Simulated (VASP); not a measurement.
# InHO2 (Pmn2_1) in VASP: single point with PBEsol

Aim: the single point of InHO2 with PBEsol.

Program: VASP 6.6.1. These are calculated values, not measurements. Logs are shortened: lines on timing, memory, paths and dates and some standing lists are left out, and cuts for length are marked.

**1. The structure**

Symmetry: Pmn2_1, No. 31, orthorhombic system. The conventional cell has a = 3.270 Å, b = 4.560 Å, c = 5.260 Å, α = 90.00°, β = 90.00°, γ = 90.00°. Around In (site symmetry m) lie 6 O at 2.14 to 2.22 Å. Around H (site symmetry m) lie 1 O at 1.08 Å. O (site symmetry m) has 1 H at 1.08 Å as nearest neighbours. O (site symmetry m) is surrounded by 1 H at 1.47 Å.

**2. Single point, PBEsol**

The input, INCAR:

```
ALGO = Fast
EDIFF = 1E-7
ENCUT = 520
GGA = PS
ISIF = 2
ISMEAR = 0
LASPH = T
LCHARG = F
LREAL = F
LWAVE = F
NBANDS = 36
NELM = 100
PREC = Accurate
SIGMA = 0.1
```

The input, KPOINTS:

```
k-points
0
Gamma
  6 4 4
```

The input, POSCAR:

```
InHO2
1.0
    3.2700000000      0.0000000000      0.0000000000
    0.0000000000      4.5600000000      0.0000000000
    0.0000000000      0.0000000000      5.2600000000
In H O
2 2 4
Direct
    0.0000000000      0.7356200000      0.0000000000
    0.5000000000      0.2643800000      0.5000000000
    0.0000000000      0.7870000000      0.4800000000
    0.5000000000      0.2130000000      0.9800000000
    0.0000000000      0.9820000000      0.3640000000
    0.5000000000      0.0180000000      0.8640000000
    0.0000000000      0.5220000000      0.6380000000
    0.5000000000      0.4780000000      0.1380000000
```

Potentials or basis: VASP PAW PBE potentials, release 64 (In_d, H, O).

Started as:

```console
cat potpaw_PBE.64/In_d/POTCAR potpaw_PBE.64/H/POTCAR potpaw_PBE.64/O/POTCAR > POTCAR
mpirun -np 1 vasp_std > vasp.out
```

OUTCAR:

```text
EDIFF = 1E-7
   ENCUT = 520
   GGA = PS
   ISIF = 2
   ISMEAR = 0
   LASPH = T
   LREAL = F
   NELM = 100
   PREC = Accurate

 ion  position               nearest neighbor table
   1  0.000  0.736  0.000-   7 2.14   8 2.14   8 2.14   6 2.20   6 2.20   5 2.22   2 3.77   2 3.77
                             2 3.77   2 3.77   2 3.92   2 3.92   2 3.92   2 3.92
   2  0.500  0.264  0.500-   8 2.14   7 2.14   7 2.14   5 2.20   5 2.20   6 2.22   1 3.77   1 3.77
                             1 3.77   1 3.77   1 3.92   1 3.92   1 3.92   1 3.92
   3  0.000  0.787  0.480-   5 1.08
   4  0.500  0.213  0.980-   6 1.08
   5  0.000  0.982  0.364-   3 1.08   2 2.20   2 2.20   1 2.22
   6  0.500  0.018  0.864-   4 1.08   1 2.20   1 2.20   2 2.22
   7  0.000  0.522  0.638-   1 2.14   2 2.14   2 2.14
   8  0.500  0.478  0.138-   2 2.14   1 2.14   1 2.14

  LATTYP: Found a simple orthorhombic cell.
 ALAT       =     3.2700000000
 B/A-ratio  =     1.3944954128
 C/A-ratio  =     1.6085626911

  Lattice vectors:

 A1 = (   3.2700000000,   0.0000000000,   0.0000000000)
 A2 = (   0.0000000000,   4.5600000000,   0.0000000000)
 A3 = (   0.0000000000,   0.0000000000,   5.2600000000)

Analysis of symmetry for initial positions (statically):
=====================================================================
 Subroutine PRICEL returns:
 Original cell was already a primitive cell.

 Routine SETGRP: Setting up the symmetry group for a
 simple orthorhombic supercell.

 Subroutine GETGRP returns: Found  4 space group operations
 (whereof  2 operations were pure point group operations)
 out of a pool of  8 trial point group operations.

The static configuration has the point symmetry C_1h.
 The point group associated with its full space group is C_2v.

Analysis of symmetry for dynamics (positions and initial velocities):
=====================================================================
 Subroutine PRICEL returns:
 Original cell was already a primitive cell.

 Routine SETGRP: Setting up the symmetry group for a
 simple orthorhombic supercell.

 Subroutine GETGRP returns: Found  4 space group operations
 (whereof  2 operations were pure point group operations)
 out of a pool of  8 trial point group operations.

The dynamic configuration has the point symmetry C_1h.
 The point group associated with its full space group is C_2v.

 Subroutine INISYM returns: Found  4 space group operations
 (whereof  2 operations are pure point group operations),
 and found     1 'primitive' translations

----------------------------------------------------------------------------------------

                                     Primitive cell

  volume of cell :      78.4329

  direct lattice vectors                    reciprocal lattice vectors
     3.270000000  0.000000000  0.000000000     0.305810398  0.000000000  0.000000000
     0.000000000  4.560000000  0.000000000     0.000000000  0.219298246  0.000000000
     0.000000000  0.000000000  5.260000000     0.000000000  0.000000000  0.190114068

  length of vectors
     3.270000000  4.560000000  5.260000000     0.305810398  0.219298246  0.190114068

  position of ions in fractional coordinates (direct lattice)
     0.000000000  0.735620000  0.000000000
     0.500000000  0.264380000  0.500000000
     0.000000000  0.787000000  0.480000000
     0.500000000  0.213000000  0.980000000
     0.000000000  0.982000000  0.364000000
     0.500000000  0.018000000  0.864000000
     0.000000000  0.522000000  0.638000000
     0.500000000  0.478000000  0.138000000

  ion indices of the primitive-cell ions
   primitive index   ion index
                 1           1
                 2           2
                 3           3
                 4           4
                 5           5
                 6           6
                 7           7
                 8           8

----------------------------------------------------------------------------------------

 KPOINTS: k-points

Automatic generation of k-mesh.
 Grid dimensions read from file:
 generate k-points for:    6    4    4

 Generating k-lattice:

  Cartesian coordinates                     Fractional coordinates (reciprocal lattice)
     0.050968400  0.000000000  0.000000000     0.166666667  0.000000000  0.000000000
     0.000000000  0.054824561  0.000000000     0.000000000  0.250000000  0.000000000
     0.000000000  0.000000000  0.047528517     0.000000000  0.000000000  0.250000000

  Length of vectors
     0.050968400  0.054824561  0.047528517

  Shift w.r.t. Gamma in fractional coordinates (k-lattice)
     0.000000000  0.000000000  0.000000000

 Subroutine IBZKPT returns following result:
 ===========================================

 Found     36 irreducible k-points:

 Following reciprocal coordinates:
            Coordinates               Weight
  0.000000  0.000000  0.000000      1.000000
  0.166667  0.000000  0.000000      2.000000
  0.333333  0.000000  0.000000      2.000000
  0.500000  0.000000  0.000000      1.000000
  0.000000  0.250000  0.000000      2.000000
  0.166667  0.250000  0.000000      4.000000
[... 16 lines left out ...]
  0.333333  0.500000  0.250000      4.000000
  0.500000  0.500000  0.250000      2.000000
 [... further k-points ...]
   k-points           NKPTS =     36   k-points in BZ     NKDIM =     36   number of bands    NBANDS=     36
   number of dos      NEDOS =    301   number of ions     NIONS =      8
   total plane-waves  NPLWV =  34560
   dimension x,y,z NGX =    24 NGY =   36 NGZ =   40
   dimension x,y,z NGXF=    48 NGYF=   72 NGZF=   80
   ions per type =               2   2   4
   NGX,Y,Z   is equivalent  to a cutoff of  12.20, 13.12, 12.64 a.u.
   NGXF,Y,Z  is equivalent  to a cutoff of  24.40, 26.25, 25.28 a.u.
 SYSTEM =  unknown system
   PREC   = accura    normal or accurate (medium, high low for compatibility)
   ISTART =      0    job   : 0-new  1-cont  2-samecut
   ICHARG =      2    charge: 1-file 2-atom 10-const
   ISPIN  =      1    spin polarized calculation?
   LNONCOLLINEAR =      F non collinear calculations
   LSORBIT =      F    spin-orbit coupling
   LASPH  =      T    aspherical Exc in radial PAW
   ENCUT  =  520.0 eV  38.22 Ry    6.18 a.u.   6.08  8.48  9.78*2*pi/ulx,y,z
   NELM   =    100;   NELMIN=  2; NELMDL= -5     # of ELM steps
   EDIFF  = 0.1E-06   stopping-criterion for ELM
   LREAL  =      F    real-space projection
   EDIFFG = 0.1E-05   stopping-criterion for IOM
   NSW    =      0    number of steps for IOM
   IBRION =     -1    ionic relax: 0-MD 1-quasi-New 2-CG
   NFREE  =      0    steps in history (QN), initial steepest desc. (CG)
   ISIF   =      2    stress and relaxation
   ISYM   =      2    0-nonsym 1-usesym 2-fastsym
   POTIM  = 0.5000    time-step for ionic-motion
   TEBEG  =    0.0;   TEEND  =   0.0 temperature during run
   PSTRESS=    0.0 pullay stress
   NELECT =      52.0000    total number of electrons
   NUPDOWN=      -1.0000    fix difference up-down
   EMIN   =  10.00;   EMAX   =-10.00  energy-range for DOS
   EFERMI =   0.00;   METHOD = LEGACY
   ISMEAR =     0;   SIGMA  =   0.10  broadening in eV -4-tet -1-fermi 0-gaus
   EFERMI_NEDOS =   21; number of points for ismear=-14 and -15
   IALGO  =     68    algorithm
   IMIX   =      4    mixing-type and parameters
     AMIX     =   0.40;   BMIX     =  1.00
     AMIX_MAG =   1.60;   BMIX_MAG =  1.00
  volume/ion in A,a.u.               =       9.80        66.16
  Fermi-wavevector in a.u.,A,eV,Ry     =   1.427501  2.697586 27.725406  2.037760
  Thomas-Fermi vector in A             =   2.547664
   LORBIT       =      0    0 simple, 1 ext, 2 COOP (PROOUT), +10 PAW based schemes
   GGA     = PS    functional components
   LHFCALC =     F    Hartree Fock is set to
   AEXX    =    0.0000 exact exchange contribution
   IVDW    =     0    specifies the selected vdW correction
   LEPSILON=     F    determine dielectric tensor
   LRPA    =     F    only Hartree local field effects (RPA)
 non-spin polarized calculation
 RMM-DIIS sequential band-by-band and
 Gauss-broadening in eV      SIGMA  =   0.10
  energy-cutoff  :      520.00
  volume of cell :       78.43
 maximum number of plane-waves:      2128
   NGX = 13   NGY = 17   NGZ = 19

 number of electron      51.9999987 magnetization

 Free energy of the ion-electron system (eV)
  ---------------------------------------------------
  ext. energy  EPLUGINS =         0.00000000
  ---------------------------------------------------
  free energy    TOTEN  =       -45.05913114 eV

  energy without entropy =      -45.05913114  energy(sigma->0) =      -45.05913114

 E-fermi :   4.8313     XC(G=0): -11.2726

 val. band max:        4.4053130042   @ k =   0.0000   0.0000   0.0000
 cond. band min:       6.4746588308   @ k =   0.0000   0.0000   0.0000
 fundamental gap:      2.0693458266
 Fermi energy:         4.8313180806

 k-point     1 :       0.0000    0.0000    0.0000
  band No.  band energies     occupation
      1     -14.0609      2.00000
      2     -13.3899      2.00000
      3     -11.7063      2.00000
      4     -11.6806      2.00000
      5      -7.8830      2.00000
      6      -7.6397      2.00000
[... 28 lines left out ...]
     35      17.0123      0.00000
     36      17.0796      0.00000

 k-point     2 :       0.1667    0.0000    0.0000
  band No.  band energies     occupation
      1     -13.9372      2.00000
      2     -13.3547      2.00000
      3     -11.7764      2.00000
      4     -11.7709      2.00000
      5      -7.7818      2.00000
      6      -7.5723      2.00000
[... 28 lines left out ...]
     35      16.6689      0.00000
     36      16.8077      0.00000

 k-point     3 :       0.3333    0.0000    0.0000
  band No.  band energies     occupation
      1     -13.6531      2.00000
      2     -13.3197      2.00000
      3     -11.9194      2.00000
      4     -11.8985      2.00000
      5      -7.5694      2.00000
      6      -7.4679      2.00000
[... 28 lines left out ...]
     35      16.3447      0.00000
     36      16.8047      0.00000
[... 742 lines left out ...]
 k-point    23 :       0.3333    0.5000    0.2500
  band No.  band energies     occupation
      1     -13.4860      2.00000
      2     -13.3734      2.00000
      3     -11.9802      2.00000
      4     -11.9055      2.00000
      5      -7.5204      2.00000
      6      -7.4998      2.00000
[... 28 lines left out ...]
     35      16.8860      0.00000
     36      16.8964      0.00000

 k-point    24 :       0.5000    0.5000    0.2500
  band No.  band energies     occupation
      1     -13.4385      2.00000
      2     -13.4385      2.00000
      3     -11.8477      2.00000
      4     -11.8477      2.00000
      5      -7.5531      2.00000
      6      -7.5531      2.00000
[... 28 lines left out ...]
     35      17.0348      0.00000
     36      17.1384      0.00000

 [... further k-points ...]
[... 5 lines left out ...]
  --------------------------------------------------------------------------------------
  -------------------------------------------------------------------------------------
  Total        1.8359794      0.3310103      1.2497875      0.0000000      0.0000000      0.0000000
  in kB       37.5042116      6.7616674     25.5298584      0.0000000      0.0000000      0.0000000
  external PRESSURE =      23.2652458 kB  Pullay stress =       0.0000000 kB

 VOLUME and BASIS-vectors are now :
 -----------------------------------------------------------------------------
  energy-cutoff  :      520.00
  volume of cell :       78.43
      direct lattice vectors                 reciprocal lattice vectors
     3.270000000  0.000000000  0.000000000     0.305810398  0.000000000  0.000000000
     0.000000000  4.560000000  0.000000000     0.000000000  0.219298246  0.000000000
     0.000000000  0.000000000  5.260000000     0.000000000  0.000000000  0.190114068

 POSITION                                       TOTAL-FORCE (eV/Angst)
 -----------------------------------------------------------------------------------
      0.00000      3.35443      0.00000         0.000000     -0.154551     -0.016197
      1.63500      1.20557      2.63000         0.000000      0.154551     -0.016197
      0.00000      3.58872      2.52480         0.000000      0.130539      0.068651
      1.63500      0.97128      5.15480         0.000000     -0.130539      0.068651
      0.00000      4.47792      1.91464         0.000000     -0.464794      0.148200
      1.63500      0.08208      4.54464         0.000000      0.464794      0.148200
      0.00000      2.38032      3.35588         0.000000      0.257068     -0.200654
      1.63500      2.17968      0.72588         0.000000     -0.257068     -0.200654
 -----------------------------------------------------------------------------------
    total drift:                                0.000000     -0.000000     -0.000077

  FREE ENERGIE OF THE ION-ELECTRON SYSTEM (eV)
  ---------------------------------------------------
  free  energy   TOTEN  =       -45.0591311365 eV

  energy  without entropy=      -45.0591311365  energy(sigma->0) =      -45.05913114
```

It took 86 s on 1 thread of Intel Xeon Platinum 8488C (Sapphire Rapids), shared host; peak memory 0.23 GiB.

What came out:

```yaml
Free_energy: -45.0591 eV
Pressure: 2.3 GPa
Largest_force: 0.488 eV/Å
Band_gap_on_the_k_mesh: 2.07 eV, direct
```

Forces on the atoms (eV/Å):
```
In   0.000 -0.155 -0.016
In   0.000  0.155 -0.016
H    0.000  0.131  0.069
H    0.000 -0.131  0.069
O    0.000 -0.465  0.148
O    0.000  0.465  0.148
O    0.000  0.257 -0.201
O    0.000 -0.257 -0.201
```

Caveat: the PAW data sets were made with another functional, which shifts forces and pressure a little; spin-orbit coupling is left out, which moves the levels of the heavy elements.
